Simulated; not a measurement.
# AgAu (P1): convergence with smearing width

Aim: find how far smearing width must go before the results for AgAu settle, at r2SCAN. This setting moves, with any that are tied to it; all else stays.

All numbers are computed with an electronic-structure code; they aren't measurements. Logs are shortened: lines on timing, memory, paths and dates and some standing lists are left out, and cuts for length are marked.

## (1) The cell of the first run

The typed cell holds 2 atoms: a = 2.935 Å, b = 2.935 Å, c = 4.697 Å, α = 90.00°, β = 90.00°, γ = 120.00°.

The cell comes from a database or a generator and needn't be the stable form of this composition.

The cell isn't the ideal one: atoms moved at random, drawn with an rms of 0.05 Å.

## (2) With smearing width 0.3 eV

input.yaml

```yaml
crystal:
  lattice:
    - [2.9351665953, 0.0, 0.0]
    - [-1.4675832977, 2.5419288359, 0.0]
    - [0.0, 0.0, 4.69690505]
  atoms:
    - { symbol: Au, position: [0.661028, 0.317697, -0.002706] }
    - { symbol: Ag, position: [0.020306, 0.015763, 0.503537] }
hamiltonian:
  xc: r2scan
  pseudopotentials: { kind: nc, accuracy: standard }
kpoints:
  mp_grid: { grid: [8, 8, 4] }
scf:
  occupations: { method: cold, width: 0.3 }
output:
  forces: true
  stress: true
  eigenvalues: true
```

Potentials or basis: PseudoDojo standard (PBE files).

Started as:

```
dft run input.yaml --threads 2 --pin off --max-ram 5632MiB --backend cpu --events-out ev --progress --plain --runs-dir out
```

It took 47 s on 2 threads of Arm Neoverse V2, shared host; peak memory 0.67 GiB.

Results:

* Free energy: -8342.1208 eV
* Pressure: -1.5 GPa
* Largest force: 0.210 eV/Å
* Band gap on the k mesh: none (metal or under the smearing width)

## (3) With smearing width 0.2 eV

input.yaml: that of step 2 with these lines changed.

```diff
@@ -14,3 +14,3 @@
 scf:
-  occupations: { method: cold, width: 0.3 }
+  occupations: { method: cold, width: 0.2 }
 output:
```

Potentials or basis: PseudoDojo standard (PBE files).

Started as:

```
dft run input.yaml --threads 2 --pin off --max-ram 5632MiB --backend cpu --events-out ev --progress --plain --runs-dir out
```

It took 48 s on 2 threads of Arm Neoverse V2, shared host; peak memory 0.67 GiB.

What came out:

```yaml
Free_energy: -8342.1199 eV
Pressure: -1.4 GPa
Largest_force: 0.210 eV/Å
Band_gap_on_the_k_mesh: none (metal or under the smearing width)
```

## (4) With smearing width 0.15 eV

input.yaml: that of step 3 with these lines changed.

```diff
@@ -14,3 +14,3 @@
 scf:
-  occupations: { method: cold, width: 0.2 }
+  occupations: { method: cold, width: 0.15 }
 output:
```

Started as:

```
dft run input.yaml --threads 2 --pin off --max-ram 5632MiB --backend cpu --events-out ev --progress --plain --runs-dir out
```

Wall time 47 s (2 threads of Arm Neoverse V2, shared host); peak memory 0.66 GiB.

Results:

```
Free energy            : -8342.1195 eV
Pressure               : -1.4 GPa
Largest force          : 0.209 eV/Å
Band gap on the k mesh : none (metal or under the smearing width)
```

## (5) With smearing width 0.1 eV

input.yaml: that of step 4 with these lines changed.

```diff
@@ -14,3 +14,3 @@
 scf:
-  occupations: { method: cold, width: 0.15 }
+  occupations: { method: cold, width: 0.1 }
 output:
```

Started as:

```
dft run input.yaml --threads 2 --pin off --max-ram 5632MiB --backend cpu --events-out ev --progress --plain --runs-dir out
```

Run time: 48 s. Hardware: 2 threads of Arm Neoverse V2, shared host; peak memory 0.66 GiB.

What came out:

- Free energy: -8342.1191 eV
- Pressure: -1.4 GPa
- Largest force: 0.208 eV/Å
- Band gap on the k mesh: none (metal or under the smearing width)

## (6) With smearing width 0.05 eV

input.yaml: that of step 5 with these lines changed.

```diff
@@ -14,3 +14,3 @@
 scf:
-  occupations: { method: cold, width: 0.1 }
+  occupations: { method: cold, width: 0.05 }
 output:
```

Potentials or basis: PseudoDojo standard (PBE files).

Started as:

```
dft run input.yaml --threads 2 --pin off --max-ram 5632MiB --backend cpu --events-out ev --progress --plain --runs-dir out
```

It took 40 s on 2 threads of Arm Neoverse V2, shared host; peak memory 0.67 GiB.

Results (log left out):

```yaml
Free_energy: -8342.1189 eV
Pressure: -1.4 GPa
Largest_force: 0.205 eV/Å
Band_gap_on_the_k_mesh: none (metal or under the smearing width)
```

## (7) With smearing width 0.025 eV

input.yaml: that of step 6 with these lines changed.

```diff
@@ -14,3 +14,3 @@
 scf:
-  occupations: { method: cold, width: 0.05 }
+  occupations: { method: cold, width: 0.025 }
 output:
```

Started as:

```
dft run input.yaml --threads 2 --pin off --max-ram 5632MiB --backend cpu --events-out ev --progress --plain --runs-dir out
```

Wall time 41 s (2 threads of Arm Neoverse V2, shared host); peak memory 0.67 GiB.

It converged, with:

```yaml
Free_energy: -8342.1191 eV
Pressure: -1.4 GPa
Largest_force: 0.203 eV/Å
Band_gap_on_the_k_mesh: none (metal or under the smearing width)
```

## (8) With smearing width 0.01 eV

input.yaml: that of step 7 with these lines changed.

```diff
@@ -14,3 +14,3 @@
 scf:
-  occupations: { method: cold, width: 0.025 }
+  occupations: { method: cold, width: 0.01 }
 output:
```

Started as:

```
dft run input.yaml --threads 2 --pin off --max-ram 5632MiB --backend cpu --events-out ev --progress --plain --runs-dir out
```

It took 43 s on 2 threads of Arm Neoverse V2, shared host; peak memory 0.67 GiB.

Results (log left out):

```
Free energy            : -8342.1192 eV
Pressure               : -1.4 GPa
Largest force          : 0.204 eV/Å
Band gap on the k mesh : none (metal or under the smearing width)
```

## (9) With smearing width 0.005 eV

input.yaml: that of step 8 with these lines changed.

```diff
@@ -14,3 +14,3 @@
 scf:
-  occupations: { method: cold, width: 0.01 }
+  occupations: { method: cold, width: 0.005 }
 output:
```

Potentials or basis: PseudoDojo standard (PBE files).

Started as:

```
dft run input.yaml --threads 2 --pin off --max-ram 5632MiB --backend cpu --events-out ev --progress --plain --runs-dir out
```

The program printed:

```text
Warning: hamiltonian.xc reads the kinetic-energy density τ on the library's norm-conserving files, and those of Au, Ag were made for PBE. This build holds files of Au, Ag that were made for r²SCAN, which a deck under this functional can read where it names no table (hamiltonian.pseudopotentials.accuracy or source), types no xc_functional and has no exact exchange, max_exx_coeff or level of output.embedding that keeps them out. To compare such runs, type hamiltonian.pseudopotentials: {kind: paw, frozen_core: stored} on both or, where PAW refuses one, {kind: nc, accuracy: standard}
Warning: RAYON_NUM_THREADS=2 ignored (pool sized by the plan → 2); use --threads N
Engine: dft, aarch64-unknown-linux-gnu
Pseudopotentials: kind: nc
Pseudopotential: Au, nc, valence charge 19, recommended cutoff 1034.032677 eV (normal), Au.nc.paw (PseudoDojo's, or run here from an input of PseudoDojo's; its table is named by hamiltonian.pseudopotentials.accuracy)
Pseudopotential: Ag, nc, valence charge 19, recommended cutoff 1115.666836 eV (normal), Ag.nc.paw (PseudoDojo's, or run here from an input of PseudoDojo's; its table is named by hamiltonian.pseudopotentials.accuracy)
Functional definition: r2SCAN
  parameter k0 = 0.174
  parameter k1 = 0.065
  parameter a1 = 4.9479
  exchange = r2scan_x(k0 = k0, k1 = k1, a1 = a1)
  correlation = r2scan_c
Crystal: 2 atoms, lattice volume = 35.044 Å³
Basis set: ecut = 1115.666836 eV, 2923 PW (Γ), exchange–correlation on 128×128×216 points (64 copies of the dense FFT grid, shifted against one another)
Bands: 23, of which v1, the nominal top of the filled ones, is band 19 counted from 1 (18 counted from 0)
Symmetry: 1 space group operations
Space group: P1 (ITA 1), of the structure as read, at distance tolerance 3.3e-5 Å
k-points: 132 of 256 (time reversal used)
Non-local potential: Au, projectors of the file, l = 0: 2, l = 1: 2, l = 2: 2, l = 3: 1
Non-local potential: Ag, projectors of the file, l = 0: 2, l = 1: 2, l = 2: 2
Initial density: superposition of atomic densities (chi_scale 0.1, normalization cell, long waves kept (reshape's long-wave potential 0.01 eV rms))
Initial wavefunctions: pseudopotential atomic-orbital guess
Functional: x = r2scan, c = r2scan; τ floored in thin density (d = 2e-4 eV/Å³)
SCF iter   1: F=—  HF=-8344.619582 eV  |F-HF|=—  |Δ(HF+E_count)|=         —  Δρ=1.41e-1  dr2=1.24e1  dr2_τ=4.94e0  ethr=3.10e-3  ⟨swp⟩=7.4  Hψ=15614  notcnv=0
preconditioner: auto → none  [insulator: Δε(μ)=0.007 eV  Ē_g=11.484 eV  σ=0.005 eV  W_gap=0.81  n_scr=10 (ndim 8)  ℏωp=29.4 eV  f_vac=0.000  D(μ)=2.56/eV (n_scr^D=22)  ε∞_Penn≈7.6]
SCF iter   2: F=—  HF=-8345.508665 eV  |F-HF|=—  |Δ(HF+E_count)|=   8.89e-1  S|Δr|=    0.00e0  Δρ=1.58e-1  dr2=1.55e1  dr2_τ=2.42e1  ethr=3.10e-3  ⟨swp⟩=5.8  Hψ=10264  notcnv=0  defer=37
SCF iter   3: F=—  HF=-8342.191056 eV  |F-HF|=—  |Δ(HF+E_count)|=    3.32e0  S|Δr|=    0.00e0  Δρ=2.81e-2  dr2=2.39e-1  dr2_τ=4.58e-1  ethr=3.10e-3  ⟨swp⟩=5.0  Hψ=8100  notcnv=0  defer=22
SCF iter   4: F=—  HF=-8342.124911 eV  |F-HF|=—  |Δ(HF+E_count)|=   6.61e-2  S|Δr|=    0.00e0  Δρ=1.19e-2  dr2=2.14e-2  dr2_τ=9.21e-3  ethr=6.30e-4  ⟨swp⟩=3.9  Hψ=6414  notcnv=0  defer=38
SCF iter   5: F=—  HF=-8342.120450 eV  |F-HF|=—  |Δ(HF+E_count)|=   4.46e-3  S|Δr|=    0.00e0  Δρ=4.16e-3  dr2=7.32e-3  dr2_τ=3.65e-3  ethr=5.63e-5  ⟨swp⟩=3.7  Hψ=7694  notcnv=0  defer=33
SCF iter   6: F=—  HF=-8342.119530 eV  |F-HF|=—  |Δ(HF+E_count)|=   9.20e-4  S|Δr|=    0.00e0  Δρ=2.50e-3  dr2=2.26e-3  dr2_τ=1.13e-3  ethr=1.93e-5  ⟨swp⟩=2.5  Hψ=3629  notcnv=0  defer=34
SCF iter   7: F=—  HF=-8342.119216 eV  |F-HF|=—  |Δ(HF+E_count)|=   3.15e-4  S|Δr|=    0.00e0  Δρ=1.13e-3  dr2=4.55e-4  dr2_τ=2.58e-4  ethr=5.94e-6  ⟨swp⟩=3.8  Hψ=5074  notcnv=0  defer=37
SCF iter   8: F=—  HF=-8342.119146 eV  |F-HF|=—  |Δ(HF+E_count)|=   7.00e-5  S|Δr|=    0.00e0  Δρ=3.23e-4  dr2=3.64e-5  dr2_τ=3.71e-5  ethr=1.20e-6  ⟨swp⟩=3.0  Hψ=5025  notcnv=0  defer=32
SCF iter   9: F=—  HF=-8342.119139 eV  |F-HF|=—  |Δ(HF+E_count)|=   6.31e-6  S|Δr|=    0.00e0  Δρ=6.10e-5  dr2=1.24e-6  dr2_τ=5.69e-7  ethr=9.59e-8  ⟨swp⟩=2.0  Hψ=4755  notcnv=0  defer=31
SCF iter  10: F=-8342.119139 eV  HF=-8342.119139 eV  |F-HF|=6.69e-9  |Δ(HF+E_count)|=   2.31e-7  S|Δr|=    0.00e0  Δρ=5.61e-6  dr2=1.08e-8  dr2_τ=8.26e-9  ethr=2.63e-10  ⟨swp⟩=8.9  Hψ=21332  notcnv=0
SCF 1 converged in 10 iterations: F = -8342.119139 eV  dr2 = 1.08e-8
SCF converged after 10 iterations
Stability not checked: this state was not tested for a lower state beside it, because cold or Methfessel-Paxton smearing, or corrected tetrahedra, fill the levels in a way that the test cannot read (fill_not_monotonic; see scf.lower_state_search)
Free energy (F): -8342.119139 eV
Harris-Foulkes:  -8342.119139 eV  (|F-HF|=6.69e-9)
Internal energy: -8342.119101 eV  (E = F + TS)
E sigma→0 (E₀):  -8342.119126 eV
Entropy (-TS):   -0.000038 eV (-0.019 meV/atom)
Fermi energy:    17.983270 eV
Step filling:    the computed levels leave a gap of 0.0015 eV = 0.3 smearing widths at the electron count; against every level under it full and every level over it empty, smearing changes F+E_penalty+E_count by -0.011 meV and its σ→0 estimate by +1.93e-3 meV
--- Per-component energies (eV) ---
  E_band       = -507.937641
  E_kinetic    = 2616.030104
  E_local      = -5492.422787  (includes V_loc(G=0)·N_el)
  E_nonlocal   = 19.977138
  E_hartree    = 1727.494658
  E_xc         = -1434.260866
  E_vxc        = -1180.331192  (∫ρ·V_xc dr)
  E_vtau       = 73.819509  (kinetic-family band-sum trace: ∫τ·v_τ [+ j·A + Jᵃ·Aᵃ] dr)
  E_ewald      = -5778.937348
  E_smearing   = -0.000038  (= −TS)
  E_closure    = 0.000000  (closes the sum)
  Σ components = -8342.119139   (vs F -8342.119139, Δ=0.00e0)
--- Forces (eV/Å), atoms counted from 1 ---
  atom   1  Au     0.02503462     0.06239675     0.19231794
  atom   2  Ag    -0.02504175    -0.06239420    -0.19245097
  max |Σ_I F_I| component: 1.33e-4 eV/Å
--- Stress (GPa, compression-positive) ---
       -0.158884       0.146399       0.045235
        0.146399      -1.611099      -0.032326
        0.045235      -0.032326      -2.401284
  P = ⅓ Tr σ = -1.3904 GPa (-13.904 kbar)
--- Band table (eV; the first three rows and the last of 132) ---
  k-point 0: bands = ["-90.0188", "-76.9981", "-40.4097", "-40.2729", "-40.2677", "-39.2878", "-39.2408", "-39.2350", "9.2212", "11.4644", "13.3461", "13.3679", "13.4308", "13.8061", "13.8216", "13.9001", "14.0932", "15.3379", "15.5625", "17.8936", "21.7456", "33.6824", "36.1058"]
  k-point 1: bands = ["-90.0188", "-76.9981", "-40.4060", "-40.2727", "-40.2677", "-39.2920", "-39.2409", "-39.2351", "9.6730", "11.5957", "13.2512", "13.2680", "13.3082", "13.5903", "13.6378", "14.2851", "14.4540", "15.3481", "15.4554", "15.5700", "25.0073", "33.2603", "34.7685"]
  k-point 2: bands = ["-90.0188", "-76.9981", "-40.4023", "-40.2726", "-40.2676", "-39.2962", "-39.2411", "-39.2352", "10.3216", "11.7813", "13.2392", "13.2727", "13.3693", "13.4272", "13.4869", "13.5565", "14.6943", "14.7719", "15.2350", "15.3028", "29.6622", "30.5303", "33.7173"]
  k-point 131: bands = ["-90.0122", "-76.9889", "-40.4147", "-40.3880", "-40.3083", "-39.3387", "-39.2814", "-39.2651", "11.3923", "11.6779", "12.3552", "12.4665", "14.0063", "14.5276", "15.0323", "15.1079", "15.5028", "16.1505", "18.7842", "18.9765", "21.4996", "23.2623", "31.5170"]
```

It took 46 s on 2 threads of Arm Neoverse V2, shared host; peak memory 0.67 GiB.

What came out:

```
Free energy            : -8342.1191 eV
Pressure               : -1.4 GPa
Largest force          : 0.204 eV/Å
Band gap on the k mesh : none (metal or under the smearing width)
```

## (10) Result

```tsv
smearing width	energy less the tightest run, at zero smearing (meV/atom)	pressure (GPa)	largest force (eV/Å)	SCF cycles	CPU time (s)	peak memory (GiB)
0.3 eV	-0.09	-1.46	0.210	10	93	0.67
0.2 eV	-0.16	-1.41	0.210	10	95	0.67
0.15 eV	-0.01	-1.39	0.209	10	94	0.66
0.1 eV	0.16	-1.38	0.208	10	96	0.66
0.05 eV	0.08	-1.36	0.205	9	80	0.67
0.025 eV	-0.03	-1.37	0.203	9	82	0.67
0.01 eV	-0.02	-1.39	0.204	10	87	0.67
0.005 eV	0.00	-1.39	0.204	10	91	0.67
```

Against the tightest run, the energy stays within 1 meV/atom from 0.3 eV on; the pressure stays within 0.1 GPa from 0.3 eV on; the largest force stays within 0.005 eV/Å from 0.1 eV on. Narrower smearing needs a denser k mesh, so at a fixed mesh the narrowest width isn't the most accurate. The tightest run that finished is the yardstick and may itself not be fully converged.

Caveats: the meta-GGA runs on potentials made for a GGA; the potentials were made for another functional, which shifts forces and pressure.
